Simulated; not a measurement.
**Structure relaxation of Ti₂CdC**

Method: DFT PBEsol, scalar-relativistic, plane waves, PAW. Cutoff 420 eV, Γ-centred k mesh, Gaussian smearing, no spin polarisation in the final step.

A relaxed cell is given with its space group left out.

```yaml
crystal:
  lattice:
    - [3.06265, 0.00000, 0.00000]
    - [-1.53132, 2.65233, 0.00000]
    - [0.00000, 0.00000, 14.32547]
  atoms:
    - { symbol: Ti, position: [0.66667, 0.33333, 0.57830] }
    - { symbol: Ti, position: [0.33333, 0.66667, 0.42170] }
    - { symbol: Ti, position: [0.33333, 0.66667, 0.07830] }
    - { symbol: Ti, position: [0.66667, 0.33333, 0.92170] }
    - { symbol: Cd, position: [0.66667, 0.33333, 0.25000] }
    - { symbol: Cd, position: [0.33333, 0.66667, 0.75000] }
    - { symbol: C, position: [0.00000, 0.00000, 0.50000] }
    - { symbol: C, position: [0.00000, 0.00000, 0.00000] }
```

Formation energies are uncorrected and refer to the elements' standard structures at the same level.

Problem. What space group does it have?

Solution. P6_3/mmc (No. 194). Conventional cell: a = 3.063 Å, c = 14.325 Å. Ti is coordinated by 3 C at 2.09 Å; Cd is coordinated by 6 Ti at 3.03 Å and 6 Cd at 3.06 Å; C has 6 Ti at 2.09 Å.

Problem. What is its formation energy per atom?

Solution. -0.61 eV/atom.

Problem. Is it a metal?

Solution. Yes, bands cross the Fermi level on the 12×12×4 mesh.

The final run used a 12×12×4 mesh on its 8-atom cell and 0.10 eV smearing. The k mesh leaves about 4 meV/atom of noise in metals.

Cost: 2 runs of about 2.7 core-minutes in all, on Arm Neoverse V1 (shared hosts).